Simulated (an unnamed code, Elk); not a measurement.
# CdTe: computed DOS

Space group F-43m (No. 216). a = 6.564 Å, b = 6.564 Å, c = 6.564 Å, α = 90.00°, β = 90.00°, γ = 90.00°
| atom | site | symmetry | x | y | z |
| --- | --- | --- | --- | --- | --- |
| Cd | 4a | -43m | 0.0000 | 0.0000 | 0.0000 |
| Te | 4c | -43m | 0.2500 | 0.2500 | 0.2500 |

The runs use the primitive cell with vectors (0.000, 3.282, 3.282), (3.282, 0.000, 3.282), (3.282, 3.282, 0.000) Å, to which the k mesh refers.

Symmetry: F-43m, No. 216, cubic system. The conventional cell has a = 6.564 Å, b = 6.564 Å, c = 6.564 Å, α = 90.00°, β = 90.00°, γ = 90.00°. Cd (site symmetry -43m) has 4 Te at 2.84 Å as nearest neighbours. Te (site symmetry -43m) is surrounded by 4 Cd at 2.84 Å.

The cell is the one relaxed in the Materials Project (mp-406), not relaxed further here; entries there can be hypothetical.

No spin–orbit coupling, which matters for the heavy atoms here.

The calculation used Elk 11.2.3 with local patches, DFT, PBE, all-electron APW+lo, Dirac cores, scalar-relativistic bands.

The runs use a Γ-centred 7×7×7 k mesh, Fermi–Dirac smearing of 0.0272 eV, R·Kmax = 8 on the mean sphere radius, lmax = 10, no spin polarisation; the unnamed code's LAPW agrees with Elk's plain run of this crystal within 0.15 eV in the gap (where the two part, Elk's levels and gaps are left out).

States per eV and cell, averaged over 0.6 eV, from -8.5 to 5.8 eV, with energies (bin centres) from the valence-band top; empty bins are left out. The partial columns, the largest 5 alone, are parts inside the muffin-tin spheres by angular momentum, or the part between the spheres (interstitial), summed over atoms of an element.

```csv
E (eV),total,Cd d,interstitial,Te p,Cd s,Cd p
-8.3,7.29,6.77,0.43,0.07,0.00,0.00
-7.7,9.44,8.62,0.56,0.05,0.02,0.01
-7.1,0.56,0.47,0.04,0.00,0.00,0.00
-4.2,1.01,0.01,0.50,0.24,0.23,0.01
-3.6,1.57,0.03,0.76,0.38,0.33,0.02
-3.1,0.47,0.02,0.22,0.12,0.08,0.01
-2.5,0.63,0.02,0.32,0.20,0.04,0.03
-1.9,1.98,0.06,1.01,0.72,0.04,0.13
-1.3,2.55,0.09,1.21,1.04,0.03,0.17
-0.8,1.82,0.08,0.80,0.82,0.01,0.11
-0.2,0.35,0.02,0.14,0.17,0.00,0.02
1.0,0.01,0.00,0.00,0.00,0.00,0.00
1.6,0.06,0.00,0.03,0.01,0.01,0.00
2.1,0.47,0.00,0.22,0.07,0.11,0.01
2.7,1.50,0.02,0.75,0.24,0.31,0.05
3.3,1.58,0.03,0.85,0.24,0.28,0.06
3.9,0.80,0.02,0.52,0.08,0.04,0.08
4.5,1.60,0.03,1.08,0.15,0.05,0.17
5.0,1.38,0.03,0.93,0.11,0.02,0.19
5.6,2.03,0.04,1.34,0.17,0.02,0.30
```

Q: Which of the resolved shells contributes most in the top eV of the valence band?

A: Te p, with 45 % of all states there; Cd p follows with 6 %.

Q: Where is the centre of the filled Cd d states between -15 eV and the top of the filled states?

A: -7.85 eV from the valence-band top.

Wall-clock times with 2 atoms in the input: unnamed code, 16 s on one thread of Intel Xeon Platinum 8488C (Sapphire Rapids). Some hosts were shared with other jobs. The unnamed code was a development build.
